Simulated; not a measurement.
# CrSBr (Pmmn): reference runs

How does CrSBr come out in PBE? The cell is run as given and disturbed, then over a range of volumes.

All numbers are computed with an electronic-structure code; they aren't measurements. Logs are shortened: lines on timing, memory, paths and dates and some standing lists are left out, and cuts for length are marked.

**1. Starting point**

It takes space group Pmmn (No. 59, orthorhombic). The conventional cell has a = 3.540 Å, b = 4.755 Å, c = 8.394 Å, α = 90.00°, β = 90.00°, γ = 90.00°. Br (site symmetry mm2) is surrounded by 2 Cr at 2.51 Å. Cr (site symmetry mm2) has 4 S at 2.39 to 2.42 Å and 2 Br at 2.51 Å as nearest neighbours. S (site symmetry mm2) has 4 Cr at 2.39 to 2.42 Å as nearest neighbours.

The cell is a database's computed one.

**2. Single point, PBE, collinear spin, ferromagnetic start**

Contents of input.yaml:

```yaml
crystal:
  lattice:
    - [3.54045614, 0.0, 0.0]
    - [0.0, 4.75547185, 0.0]
    - [0.0, 0.0, 8.39404235]
  atoms:
    - { symbol: Br, position: [0.5, 0.5, 0.33404214] }
    - { symbol: Br, position: [0.0, 0.0, 0.66595786] }
    - { symbol: Cr, position: [0.0, 0.5, 0.1212566], spin: 3.0 }
    - { symbol: Cr, position: [0.5, 0.0, 0.8787434], spin: 3.0 }
    - { symbol: S, position: [0.0, 0.0, 0.07049857] }
    - { symbol: S, position: [0.5, 0.5, 0.92950143] }
hamiltonian:
  xc: pbe
  pseudopotentials: { kind: paw }
magnetization:
  spin_polarized: true
kpoints:
  mp_grid: { grid: [8, 6, 3] }
scf:
  occupations: { method: fermi_dirac, width: 0.05 }
output:
  forces: true
  stress: true
  eigenvalues: true
```

Potentials or basis: built-in PAW.

The run is started by

```bash
dft run input.yaml --threads 2 --pin off --max-ram 5120MiB --backend cpu --events-out ev --progress --plain --runs-dir out
```

Log:

```text
Warning: RAYON_NUM_THREADS=2 ignored (pool sized by the plan → 2); use --threads N
Engine: dft, aarch64-unknown-linux-gnu
Pseudopotentials: kind: paw
Pseudopotential: Br, paw, valence charge 7, recommended cutoff 420 eV (normal), Br.paw
Pseudopotential: Cr, paw, valence charge 14, recommended cutoff 420 eV (normal), Cr.paw
Pseudopotential: S, paw, valence charge 6, recommended cutoff 420 eV (normal), S.paw
Functional definition: PBE
  parameter kappa = 0.804
  parameter beta = 0.06672455060314922
  exchange = pbe_x(kappa = kappa, mu = beta*pi^2/3)
  correlation = pbe_c(beta = beta)
Crystal: 6 atoms, lattice volume = 141.327 Å³
Basis set: ecut = 420 eV, 2721 PW (Γ), exchange–correlation on 48×64×120 points (8 copies of the dense FFT grid, shifted against one another)
Bands: 36, of which v1, the nominal top of the filled ones, is band 27 counted from 1 (26 counted from 0)
Symmetry: 8 space group operations
Space group: Pmmn (ITA 59), of the structure as read, at distance tolerance 5.2e-5 Å
Magnetic group: BNS 59.405 (UNI 503), of the structure as read, at distance tolerance 5.2e-5 Å
k-points: 40 of 144
Non-local potential: Br, projectors of the file, l = 0: 2, l = 1: 2, l = 2: 2
Non-local potential: Cr, projectors of the file, l = 0: 3, l = 1: 2, l = 2: 3, l = 3: 1
Non-local potential: S, projectors of the file, l = 0: 2, l = 1: 2, l = 2: 2
PAW form: soft (Blöchl's): semilocal exchange-correlation on the pseudo side does not see the compensation charge
PAW one-centre angular grid: Br, 110 points (default); XC on 64 Gauss nodes
PAW one-centre angular grid: Cr, 590 points (default); XC on 64 Gauss nodes
PAW one-centre angular grid: S, 110 points (default); XC on 64 Gauss nodes
Initial density: superposition of atomic densities (chi_scale 0.1, normalization cell, long waves kept (reshape's long-wave potential 0.92 eV rms))
Starting moments: Σ|m| = 6 μB on 2 of 6 sites
Initial wavefunctions: pseudopotential atomic-orbital guess
Functional: x = pbe(κ = 0.804, μ = 0.2195149727645171), c = pbe(β = 0.06672455060314922)
SCF iter   1: F=—  HF=-14137.181581 eV  |F-HF|=—  |Δ(HF+E_count)|=         —  Δρ=5.17e-2 (↑5.17e-2 ↓3.50e-2)  dr2=5.36e1  dr2_m=5.83e-1  M=5.890 μB ∫|m|=6.686 μB  β_m=0.30  ethr=3.10e-3  ⟨swp⟩=9.9  Hψ=14784  notcnv=0
Mixer restart at iter 1: flushing history
preconditioner: auto → Kerker (q_TF=auto, 2.324 Å⁻¹)  [metal: Δε(μ)=0.024 eV  Ē_g=7.891 eV  σ=0.050 eV  W_gap=0.12  n_scr=30 (ndim 8)  ℏωp=19.3 eV  f_vac=0.092  D(μ)=2.46/eV (n_scr^D=10)]
spin=Collinear: Kerker preconditioning applied to the charge; magnetization (m = ρ↑ − ρ↓) channel mixes plain (no charge-response kernel on spin).
SCF iter   2: F=—  HF=-14133.933820 eV  |F-HF|=—  |Δ(HF+E_count)|=    3.25e0  Δρ=2.64e-2 (↑2.64e-2 ↓2.56e-2)  dr2=2.24e1  dr2_m=2.31e-1  M=5.998 μB ∫|m|=6.526 μB  β_m=0.48  ethr=3.10e-3  ⟨swp⟩=2.8  Hψ=5042  notcnv=0  defer=80
SCF iter   3: F=—  HF=-14131.476071 eV  |F-HF|=—  |Δ(HF+E_count)|=    2.46e0  Δρ=1.41e-2 (↑1.41e-2 ↓1.00e-2)  dr2=4.46e0  dr2_m=7.95e-2  M=6.000 μB ∫|m|=6.621 μB  β_m=0.51  ethr=3.10e-3  ⟨swp⟩=3.8  Hψ=6109  notcnv=0  defer=93
SCF iter   4: F=—  HF=-14130.872162 eV  |F-HF|=—  |Δ(HF+E_count)|=   6.04e-1  Δρ=6.29e-3 (↑6.29e-3 ↓6.06e-3)  dr2=1.29e0  dr2_m=4.55e-3  M=6.000 μB ∫|m|=6.627 μB  β_m=0.67  ethr=3.10e-3  ⟨swp⟩=2.4  Hψ=4219  notcnv=0  defer=109
SCF iter   5: F=—  HF=-14130.597404 eV  |F-HF|=—  |Δ(HF+E_count)|=   2.75e-1  Δρ=3.53e-3 (↑3.53e-3 ↓3.47e-3)  dr2=2.49e-1  dr2_m=2.21e-3  M=6.000 μB ∫|m|=6.644 μB  β_m=0.84  ethr=2.39e-3  ⟨swp⟩=3.1  Hψ=4699  notcnv=0  defer=109
SCF iter   6: F=—  HF=-14130.583021 eV  |F-HF|=—  |Δ(HF+E_count)|=         —  Δρ=1.84e-3 (↑1.84e-3 ↓1.56e-3)  dr2=4.96e-2  dr2_m=1.68e-4  M=6.000 μB ∫|m|=6.647 μB  β_m=0.84  ethr=4.61e-4  ⟨swp⟩=2.3  Hψ=4975  notcnv=0  defer=117
Mixer restart at iter 6: flushing history
SCF iter   7: F=—  HF=-14130.592230 eV  |F-HF|=—  |Δ(HF+E_count)|=   9.21e-3  Δρ=1.74e-3 (↑1.74e-3 ↓8.12e-4)  dr2=2.14e-2  dr2_m=5.30e-4  M=6.000 μB ∫|m|=6.632 μB  β_m=0.83  ethr=9.18e-5  ⟨swp⟩=2.4  Hψ=4923  notcnv=0  defer=117
SCF iter   8: F=—  HF=-14130.595232 eV  |F-HF|=—  |Δ(HF+E_count)|=   3.00e-3  Δρ=1.03e-3 (↑1.03e-3 ↓5.64e-4)  dr2=1.56e-2  dr2_m=1.52e-4  M=6.000 μB ∫|m|=6.643 μB  β_m=0.81  ethr=3.96e-5  ⟨swp⟩=2.4  Hψ=5009  notcnv=0  defer=117
SCF iter   9: F=—  HF=-14130.597114 eV  |F-HF|=—  |Δ(HF+E_count)|=   1.88e-3  Δρ=3.51e-4 (↑3.21e-4 ↓3.51e-4)  dr2=2.76e-3  dr2_m=9.62e-6  M=6.000 μB ∫|m|=6.638 μB  β_m=0.91  ethr=2.90e-5  ⟨swp⟩=2.0  Hψ=4509  notcnv=0  defer=117
SCF iter  10: F=—  HF=-14130.596822 eV  |F-HF|=—  |Δ(HF+E_count)|=   2.92e-4  Δρ=3.46e-4 (↑3.46e-4 ↓1.57e-4)  dr2=4.65e-4  dr2_m=1.40e-5  M=6.000 μB ∫|m|=6.642 μB  β_m=0.95  ethr=5.12e-6  ⟨swp⟩=2.0  Hψ=4275  notcnv=0  defer=117
SCF iter  11: F=—  HF=-14130.596914 eV  |F-HF|=—  |Δ(HF+E_count)|=   9.13e-5  Δρ=6.09e-5 (↑6.09e-5 ↓5.15e-5)  dr2=3.08e-5  dr2_m=1.28e-7  M=6.000 μB ∫|m|=6.641 μB  β_m=0.98  ethr=8.61e-7  ⟨swp⟩=2.4  Hψ=4109  notcnv=0  defer=117
SCF iter  12: F=—  HF=-14130.597008 eV  |F-HF|=—  |Δ(HF+E_count)|=   9.43e-5  Δρ=4.36e-5 (↑4.36e-5 ↓2.44e-5)  dr2=6.23e-6  dr2_m=1.55e-7  M=6.000 μB ∫|m|=6.641 μB  β_m=0.99  ethr=5.71e-8  ⟨swp⟩=2.3  Hψ=5171  notcnv=0  defer=117
SCF iter  13: F=—  HF=-14130.597009 eV  |F-HF|=—  |Δ(HF+E_count)|=   1.53e-6  Δρ=8.14e-6 (↑8.14e-6 ↓7.55e-6)  dr2=4.36e-7  dr2_m=2.35e-9  M=6.000 μB ∫|m|=6.641 μB  β_m=0.99  ethr=1.15e-8  ⟨swp⟩=2.2  Hψ=4263  notcnv=0  defer=117
SCF iter  14: F=—  HF=-14130.597010 eV  |F-HF|=—  |Δ(HF+E_count)|=   2.85e-7  Δρ=1.75e-6 (↑1.75e-6 ↓1.63e-6)  dr2=2.13e-8  dr2_m=1.99e-10  M=6.000 μB ∫|m|=6.641 μB  β_m=1.00  ethr=8.08e-10  ⟨swp⟩=2.3  Hψ=4932  notcnv=0  defer=117
SCF iter  15: F=-14130.597010 eV  HF=-14130.597010 eV  |F-HF|=3.04e-10  |Δ(HF+E_count)|=   2.88e-8  Δρ=9.63e-7 (↑9.63e-7 ↓5.88e-7)  dr2=4.06e-9  dr2_m=7.69e-11  M=6.000 μB ∫|m|=6.641 μB  ethr=3.94e-11  ⟨swp⟩=9.8  Hψ=13449  notcnv=0
SCF 1 converged in 15 iterations: F = -14130.597010 eV  dr2 = 4.06e-9
SCF converged after 15 iterations
Magnetization: 6.0000 μB (30.0000 up, 24.0000 down)
Absolute magnetization: 6.6378 μB (∫|ρ↑−ρ↓|, with the PAW one-centre terms)
Spin contamination: 0.1178 ħ² per cell (⟨S²⟩ above its minimum at these occupations)
Per-site moments (μB) at R_I (Å): [(0.009535494973053796, 1.0373346386238878), (0.009535494973053707, 1.0373346386238878), (2.708339388108137, 0.9869464738661129), (2.7083393881081372, 0.9869464738661129), (-0.09660665335125132, 0.9869464738661129), (-0.09660665335125149, 0.9869464738661129)]
Free energy (F): -14130.597010 eV
Harris-Foulkes:  -14130.597010 eV  (|F-HF|=3.04e-10)
Internal energy: -14130.596606 eV  (E = F + TS)
E sigma→0 (E₀):  -14130.596808 eV
Entropy (-TS):   -0.000404 eV (-0.067 meV/atom)
Fermi energy:    5.770072 eV
--- Per-component energies (eV) ---
  E_band       = -686.529116
  E_kinetic    = 1161.834457
  E_local      = -6830.070195  (includes V_loc(G=0)·N_el)
  E_nonlocal   = 360.825913
  E_hartree    = 2935.785791
  E_xc         = -999.581917
  E_vxc        = -734.246210  (∫ρ·V_xc dr)
  E_paw        = -8088.140856  (= ΣΔE_a)
  E_vpaw       = -516.449869  (= ΣTr[D̂ρ^β])
  E_aug_tail   = 0.000753  (compensation charges beyond the density's cutoff)
  E_ewald      = -2671.250551
  E_smearing   = -0.000404  (= −TS)
  E_closure    = -0.000000  (closes the sum)
  Σ components = -14130.597010   (vs F -14130.597010, Δ=0.00e0)
--- Forces (eV/Å), atoms counted from 1 ---
  atom   1  Br     0.00000000     0.00000000     0.02115236
  atom   2  Br     0.00000000     0.00000000    -0.02115236
  atom   3  Cr     0.00000000     0.00000000    -0.06100797
  atom   4  Cr     0.00000000     0.00000000     0.06100797
  atom   5  S      0.00000000     0.00000000    -0.14046854
  atom   6  S      0.00000000     0.00000000     0.14046854
  max |Σ_I F_I| component: 0.00e0 eV/Å
--- Stress (GPa, compression-positive) ---
        0.287335       0.000000       0.000000
        0.000000      -0.076961       0.000000
        0.000000       0.000000       0.444139
  P = ⅓ Tr σ = 0.2182 GPa (2.182 kbar)
--- Band table (eV; the first three rows and the last of 80) ---
  k-point 0 ↑: bands = ["-67.2099", "-67.2086", "-38.5961", "-38.5858", "-38.5628", "-38.5551", "-38.5291", "-38.5242", "-9.4033", "-9.1075", "-8.0109", "-6.3845", "0.1759", "0.6333", "1.2542", "1.9184", "2.5367", "2.6977", "2.8207", "2.8441", "3.4281", "3.9744", "3.9906", "4.2507", "4.4512", "4.4958", "4.6411", "4.8833", "5.3442", "5.4323", "6.1130", "6.1504", "7.4409", "7.5675", "10.3813", "10.4590"]
  k-point 1 ↑: bands = ["-67.2099", "-67.2086", "-38.5961", "-38.5858", "-38.5628", "-38.5551", "-38.5291", "-38.5242", "-9.3394", "-9.1913", "-7.9884", "-6.3844", "0.1779", "0.4868", "1.4713", "1.9240", "2.5026", "2.5738", "2.9639", "3.0072", "3.5004", "3.6805", "3.9745", "4.2814", "4.4510", "4.4957", "4.5544", "4.8137", "5.1683", "5.5980", "6.0234", "6.2335", "7.4901", "7.5536", "10.6684", "11.0649"]
  k-point 2 ↑: bands = ["-67.2098", "-67.2087", "-38.5959", "-38.5870", "-38.5619", "-38.5554", "-38.5288", "-38.5245", "-9.3641", "-9.1120", "-7.9153", "-6.4869", "-0.0672", "0.9100", "1.1413", "1.9344", "2.4719", "2.6210", "2.6810", "2.8856", "3.4243", "3.8301", "3.8414", "3.9584", "4.3655", "4.5966", "4.7860", "4.9935", "5.0084", "5.0607", "6.5922", "7.1324", "7.4871", "7.6217", "10.7836", "10.7894"]
  k-point 39 ↓: bands = ["-64.2170", "-64.2170", "-35.6515", "-35.6515", "-35.6292", "-35.6292", "-35.5843", "-35.5843", "-8.7788", "-8.7788", "-6.8216", "-6.8216", "-0.0618", "-0.0618", "1.5267", "1.5267", "2.2607", "2.2607", "2.6895", "2.6895", "2.9451", "2.9451", "3.7883", "3.7883", "7.2940", "7.2940", "7.7979", "7.7979", "7.9142", "7.9142", "8.9540", "8.9540", "9.1349", "9.1349", "12.1349", "12.1349"]
```

Wall time 22 s (2 threads of Arm Neoverse V1, shared host); peak memory 0.6 GiB.

What came out:

* Free energy: -14130.5970 eV
* Pressure: 0.2 GPa
* Largest force: 0.140 eV/Å
* Band gap on the k mesh: 0.43 eV, direct
* Net moment: 6.00 μB per cell
* Absolute moment: 6.64 μB per cell
* Site moments: Br +0.01; Cr +2.71; S -0.10 μB

Forces in eV/Å, atoms in the order of the input:
```
Br   0.000  0.000  0.021
Br   0.000  0.000 -0.021
Cr   0.000  0.000 -0.061
Cr   0.000  0.000  0.061
S    0.000  0.000 -0.140
S    0.000  0.000  0.140
```

Caveat: odd divisions of the mesh miss points on the zone boundary, where band edges often lie, so the gap on the mesh can be too wide; only a ferromagnetic start was run, and an antiferromagnetic order may lie lower in energy.

**3. Single point, PBE, collinear spin, ferromagnetic start (atoms moved at random, drawn with an rms of 0.05 Å)**

Contents of input.yaml:

```yaml
crystal:
  lattice:
    - [3.54045614, 0.0, 0.0]
    - [0.0, 4.75547185, 0.0]
    - [0.0, 0.0, 8.39404235]
  atoms:
    - { symbol: Br, position: [0.508199, 0.505903, 0.338668] }
    - { symbol: Br, position: [0.003885, -0.007552, 0.662828] }
    - { symbol: Cr, position: [-0.0067, 0.492629, 0.129534], spin: 3.0 }
    - { symbol: Cr, position: [0.481282, -0.01331, 0.875594], spin: 3.0 }
    - { symbol: S, position: [-0.009943, -0.010531, 0.071444] }
    - { symbol: S, position: [0.50438, 0.499975, 0.931693] }
hamiltonian:
  xc: pbe
  pseudopotentials: { kind: paw }
magnetization:
  spin_polarized: true
kpoints:
  mp_grid: { grid: [8, 6, 3] }
scf:
  occupations: { method: fermi_dirac, width: 0.05 }
output:
  forces: true
  stress: true
  eigenvalues: true
  write_density: true
  write_potential: true
  elf: true
  volumetric_format: npy
```

Potentials or basis: built-in PAW.

The run is started by

```bash
dft run input.yaml --threads 2 --pin off --max-ram 5120MiB --backend cpu --events-out ev --progress --plain --runs-dir out
```

Log:

```text
Warning: RAYON_NUM_THREADS=2 ignored (pool sized by the plan → 2); use --threads N
Engine: dft, aarch64-unknown-linux-gnu
Pseudopotentials: kind: paw
Pseudopotential: Br, paw, valence charge 7, recommended cutoff 420 eV (normal), Br.paw
Pseudopotential: Cr, paw, valence charge 14, recommended cutoff 420 eV (normal), Cr.paw
Pseudopotential: S, paw, valence charge 6, recommended cutoff 420 eV (normal), S.paw
Functional definition: PBE
  parameter kappa = 0.804
  parameter beta = 0.06672455060314922
  exchange = pbe_x(kappa = kappa, mu = beta*pi^2/3)
  correlation = pbe_c(beta = beta)
Crystal: 6 atoms, lattice volume = 141.327 Å³
Basis set: ecut = 420 eV, 2721 PW (Γ), exchange–correlation on 48×64×120 points (8 copies of the dense FFT grid, shifted against one another)
Bands: 36, of which v1, the nominal top of the filled ones, is band 27 counted from 1 (26 counted from 0)
Symmetry: 1 space group operations
Space group: P1 (ITA 1), of the structure as read, at distance tolerance 5.2e-5 Å
Magnetic group: BNS 1.1 (UNI 1), of the structure as read, at distance tolerance 5.2e-5 Å
k-points: 74 of 144 (time reversal used)
Non-local potential: Br, projectors of the file, l = 0: 2, l = 1: 2, l = 2: 2
Non-local potential: Cr, projectors of the file, l = 0: 3, l = 1: 2, l = 2: 3, l = 3: 1
Non-local potential: S, projectors of the file, l = 0: 2, l = 1: 2, l = 2: 2
PAW form: soft (Blöchl's): semilocal exchange-correlation on the pseudo side does not see the compensation charge
PAW one-centre angular grid: Br, 110 points (default); XC on 64 Gauss nodes
PAW one-centre angular grid: Cr, 590 points (default); XC on 64 Gauss nodes
PAW one-centre angular grid: S, 110 points (default); XC on 64 Gauss nodes
Initial density: superposition of atomic densities (chi_scale 0.1, normalization cell, long waves kept (reshape's long-wave potential 0.91 eV rms))
Starting moments: Σ|m| = 6 μB on 2 of 6 sites
Initial wavefunctions: pseudopotential atomic-orbital guess
Functional: x = pbe(κ = 0.804, μ = 0.2195149727645171), c = pbe(β = 0.06672455060314922)
[... 30 lines left out ...]
Magnetization: 6.0000 μB (30.0000 up, 24.0000 down)
Absolute magnetization: 6.6860 μB (∫|ρ↑−ρ↓|, with the PAW one-centre terms)
Spin contamination: 0.1244 ħ² per cell (⟨S²⟩ above its minimum at these occupations)
Per-site moments (μB) at R_I (Å): [(0.009668183056797168, 1.0133931201472544), (0.008554055222694264, 1.014382195572418), (2.724474961878086, 0.9896095801413918), (2.6953357422905784, 0.9748988285922527), (-0.10793386118519759, 0.9872032519294834), (-0.10467472267655581, 0.9748988285922527)]
Free energy (F): -14130.527353 eV
Harris-Foulkes:  -14130.527353 eV  (|F-HF|=2.20e-8)
Internal energy: -14130.526776 eV  (E = F + TS)
E sigma→0 (E₀):  -14130.527064 eV
Entropy (-TS):   -0.000577 eV (-0.096 meV/atom)
Fermi energy:    5.836037 eV
--- Per-component energies (eV) ---
  E_band       = -684.599081
  E_kinetic    = 1160.965998
  E_local      = -6691.554686  (includes V_loc(G=0)·N_el)
  E_nonlocal   = 360.876283
  E_hartree    = 2867.653053
  E_xc         = -999.228965
  E_vxc        = -733.764465  (∫ρ·V_xc dr)
  E_paw        = -8088.112688  (= ΣΔE_a)
  E_vpaw       = -516.418066  (= ΣTr[D̂ρ^β])
  E_aug_tail   = 0.000754  (compensation charges beyond the density's cutoff)
  E_ewald      = -2741.126525
  E_smearing   = -0.000577  (= −TS)
  E_closure    = 0.000000  (closes the sum)
  Σ components = -14130.527353   (vs F -14130.527353, Δ=0.00e0)
--- Forces (eV/Å), atoms counted from 1 ---
  atom   1  Br    -0.23229678    -0.08116031     0.16956708
  atom   2  Br    -0.27216754    -0.01204520    -0.00441621
  atom   3  Cr     0.35724942     0.04845608    -0.68615201
  atom   4  Cr     0.44809289     0.31335573     0.45471510
  atom   5  S     -0.04074170     0.23360763    -0.23693344
  atom   6  S     -0.26013676    -0.50222467     0.30334011
  max |Σ_I F_I| component: 1.21e-4 eV/Å
--- Stress (GPa, compression-positive) ---
        0.033290      -0.000673       0.186094
       -0.000673      -0.474613       0.019740
        0.186094       0.019738      -0.414766
  P = ⅓ Tr σ = -0.2854 GPa (-2.854 kbar)
--- Band table (eV; the first three rows and the last of 148) ---
  k-point 0 ↑: bands = ["-67.1870", "-67.1783", "-38.5613", "-38.5495", "-38.5413", "-38.5295", "-38.5061", "-38.4971", "-9.4267", "-9.1325", "-7.9288", "-6.2427", "0.2785", "0.6936", "1.2635", "2.0345", "2.5480", "2.6481", "2.8633", "2.8737", "3.3817", "4.0459", "4.0660", "4.2263", "4.3558", "4.5353", "4.5727", "5.0306", "5.4996", "5.5140", "6.1575", "6.2811", "7.4295", "7.5077", "10.3225", "10.4522"]
  k-point 1 ↑: bands = ["-67.1870", "-67.1783", "-38.5613", "-38.5495", "-38.5413", "-38.5295", "-38.5061", "-38.4971", "-9.3689", "-9.2076", "-7.9088", "-6.2426", "0.2806", "0.5291", "1.5133", "2.0441", "2.5230", "2.5660", "2.9212", "3.0326", "3.4295", "3.7461", "4.0489", "4.2678", "4.3567", "4.5047", "4.5524", "4.9622", "5.3220", "5.6842", "6.0680", "6.3610", "7.4450", "7.5286", "10.6690", "11.0133"]
  k-point 2 ↑: bands = ["-67.1870", "-67.1783", "-38.5613", "-38.5506", "-38.5405", "-38.5295", "-38.5060", "-38.4972", "-9.3925", "-9.1371", "-7.8292", "-6.3502", "0.0300", "0.9865", "1.1637", "2.0508", "2.5012", "2.6303", "2.6889", "2.9329", "3.3800", "3.7703", "3.9882", "4.0387", "4.3042", "4.5938", "4.7256", "5.0610", "5.1164", "5.1501", "6.5851", "7.2316", "7.4756", "7.5656", "10.7164", "10.8263"]
  k-point 73 ↓: bands = ["-64.1798", "-64.1794", "-35.6203", "-35.6084", "-35.5981", "-35.5871", "-35.5423", "-35.5396", "-8.8553", "-8.7791", "-6.7376", "-6.7059", "0.0398", "0.0502", "1.4525", "1.5230", "2.2750", "2.3156", "2.7833", "2.8409", "2.9527", "2.9977", "3.7561", "3.8054", "7.2708", "7.2934", "7.8209", "7.8268", "7.9775", "7.9843", "8.9498", "8.9744", "9.0632", "9.0896", "12.1449", "12.1567"]
```

It took 1.7 min on 2 threads of Arm Neoverse V1, shared host; peak memory 0.96 GiB.

Results:

```
Free energy            : -14130.5274 eV
Pressure               : -0.3 GPa
Largest force          : 0.775 eV/Å
Band gap on the k mesh : 0.37 eV, indirect (least direct gap 0.38 eV)
Net moment             : 6.00 μB per cell
Absolute moment        : 6.69 μB per cell
Site moments           : Br +0.01; Cr +2.72, +2.70; S -0.11, -0.10 μB
```

Forces on the atoms (eV/Å):
```
Br  -0.232 -0.081  0.170
Br  -0.272 -0.012 -0.004
Cr   0.357  0.048 -0.686
Cr   0.448  0.313  0.455
S   -0.041  0.234 -0.237
S   -0.260 -0.502  0.303
```

Levels at points of the mesh, in eV from the valence-band top:
Spin up:
| k point | band 28 | band 29 | band 30 | band 31 | band 32 | band 33 |
| --- | --- | --- | --- | --- | --- | --- |
| (0.00, 0.00, 0.00) | -0.65 | -0.18 | -0.17 | 0.47 | 0.60 | 1.75 |
| (0.00, -0.50, 0.00) | -0.62 | -0.58 | -0.50 | 1.97 | 1.99 | 2.22 |
| (-0.50, 0.00, 0.00) | -0.89 | -0.62 | -0.52 | 0.37 | 0.45 | 1.74 |
| (-0.50, -0.50, 0.00) | -0.89 | -0.60 | -0.59 | 1.87 | 1.90 | 2.28 |
Spin down:
```
             k point  band 21  band 22  band 23  band 24  band 25  band 26  band 27  band 28
  (0.00, 0.00, 0.00)    -2.18    -1.34    -0.81    -0.66     1.14     1.32     1.34     2.06
 (0.00, -0.50, 0.00)    -1.86    -1.79    -1.70    -1.67     1.19     1.21     1.96     1.97
 (-0.50, 0.00, 0.00)    -2.16    -2.10    -1.96    -1.90     1.45     1.57     1.79     1.84
(-0.50, -0.50, 0.00)    -2.65    -2.62    -2.00    -1.95     1.62     1.64     2.19     2.19
```

Caveat: odd divisions of the mesh miss points on the zone boundary, where band edges often lie, so the gap on the mesh can be too wide; only a ferromagnetic start was run, and an antiferromagnetic order may lie lower in energy. A k mesh can miss the band edges.

[end of part 1 of 2]
